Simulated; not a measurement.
**Trial inputs on CaO**

The reference input for the program (plane-wave DFT with PAW):

```yaml
crystal:
  lattice:
    - [0.0, 2.403555696, 2.403555696]
    - [2.403555696, 0.0, 2.403555696]
    - [2.403555696, 2.403555696, 0.0]
  atoms:
    - { symbol: Ca, position: [0.0, 0.0, 0.0] }
    - { symbol: O, position: [0.5, 0.5, 0.5] }
basis:
  ecutwfc: 420
kpoints:
  mp_grid: { grid: [8, 8, 8] }
hamiltonian:
  xc: pbe
scf:
  occupations: { method: gaussian, width: 0.1 }
output:
  forces: true
  stress: true
  eigenvalues: true
```

Command:

```bash
dft run input.yaml --threads 1 --pin off --max-ram 1331MiB --backend cpu --events-out ev --progress --plain --runs-dir out
```

The run converges in 7 SCF iterations on 29 irreducible k-points: pressure 1.61 GPa, gap on the sampled k-points 3.66 eV.

The inputs are trials, many of them unsound on purpose. Their numbers show the effect of the settings and aren't properties of the material. Each trial's input is given as a difference from the reference's; energies are extrapolated to zero smearing where there is one, and pressure is positive in compression. Charged cells sit in a uniform background, and their pressures hang on that convention.

Trial 1:

```diff
 kpoints:
-  mp_grid: { grid: [8, 8, 8] }
+  mp_grid: { kspacing: 0.5 }
```

The run converges in 7 SCF iterations on 10 irreducible k-points: energy 0.25 meV per atom above the reference, pressure 1.61 GPa, gap on the sampled k-points 3.84 eV.

Trial 2:

```diff
 basis:
-  ecutwfc: 420
+  ecutwfc: 280
 hamiltonian:
-  xc: pbe
+  xc: r2scan
+  hubbard: { sites: [{ species: O, l: p, u_eff: 4.5 }] }
 scf:
-  occupations: { method: gaussian, width: 0.1 }
+  occupations: { method: tetrahedron_uncorrected }
```

The run converges in 8 SCF iterations on 29 irreducible k-points: pressure -1.44 GPa (unreliable at so low a cutoff), gap on the sampled k-points 5.52 eV. It warns that the printed bands weren't solved further after the SCF; that the cutoff lies under the recommended one, 500 eV for these potentials. Under a U the state reached may not be the lowest.

Trial 3:

```diff
 kpoints:
-  mp_grid: { grid: [8, 8, 8] }
+  mp_grid: { grid: [4, 4, 4], shift: [0.5, 0.5, 0] }
 hamiltonian:
-  xc: pbe
+  xc: pbe0
```

The run converges in 11 SCF iterations on 11 irreducible k-points: pressure -0.72 GPa, gap on the sampled k-points 6.50 eV. It warns that the threshold of exact exchange is loose for the stress; that the SCF threshold is loose for the stress; that the mesh lowers the symmetry.

Trial 4:

```diff
+total_charge: -0.1
 kpoints:
+  band_path: { path: [VBM, CBM], npoints: 5 }
 scf:
-  occupations: { method: gaussian, width: 0.1 }
+  occupations: { method: methfessel_paxton, width: 0.5 }
```

The run converges in 7 SCF iterations on 29 irreducible k-points: pressure -2.97 GPa (with the neutralising background of the charged cell), no gap.

Trial 5:

```diff
 hamiltonian:
+  dispersion: d3bjatm
+magnetization:
+  spin_polarized: true
+  initial_magnetization: 4.0
```

The run converges in 14 SCF iterations on 29 irreducible k-points: pressure -1.22 GPa, gap on the sampled k-points 3.65 eV, cell moment 0.00 μB. It warns that the starting moments were lost.

Trial 6:

```diff
 crystal:
   lattice:
-    - [0.0, 2.403555696, 2.403555696]
-    - [2.403555696, 0.0, 2.403555696]
-    - [2.403555696, 2.403555696, 0.0]
+    - [0.0, 2.4115409895, 2.4115409895]
+    - [2.4115409895, 0.0, 2.4115409895]
+    - [2.4115409895, 2.4115409895, 0.0]
-basis:
-  ecutwfc: 420
+basis: {}
 kpoints:
-  mp_grid: { grid: [8, 8, 8] }
+  mp_grid: { grid: [4, 4, 4] }
 hamiltonian:
+  hubbard: { sites: [{ species: O, l: p, u_eff: 2.7 }] }
 scf:
-  occupations: { method: gaussian, width: 0.1 }
+  occupations: { method: methfessel_paxton, width: 0.069 }
+  eigensolver: { mixed_precision: false }
+  max_iter: 80
+  convergence: { dr2_threshold: "1e-8 eV" }
+magnetization:
+  spin_polarized: true
+  noncollinear: true
```

The program refuses the input:

```text
Error: inconsistent input (magnetization.noncollinear, magnetization.spin_polarized): are mutually exclusive — non-collinear runs carry the full vector magnetisation; drop spin_polarized
```

Next try, with these keys changed back:

```diff
-magnetization:
-  spin_polarized: true
-  noncollinear: true
```

The run converges in 8 SCF iterations on 8 irreducible k-points: pressure -0.64 GPa, gap on the sampled k-points 4.39 eV. It warns that the SCF threshold is loose for the stress.

Wall-clock times with 2 atoms in the input, where recorded: PBE single point (3 runs), 1.1 to 4.2 s each; PBE+U single point, 1.9 s; r2SCAN+U single point, 3.9 s; PBE+D3(BJ)+ATM single point, 6.2 s; PBE0 single point, 16 s. They ran on one thread (processor not recorded). This isn't a like-for-like benchmark. The program was a development build.
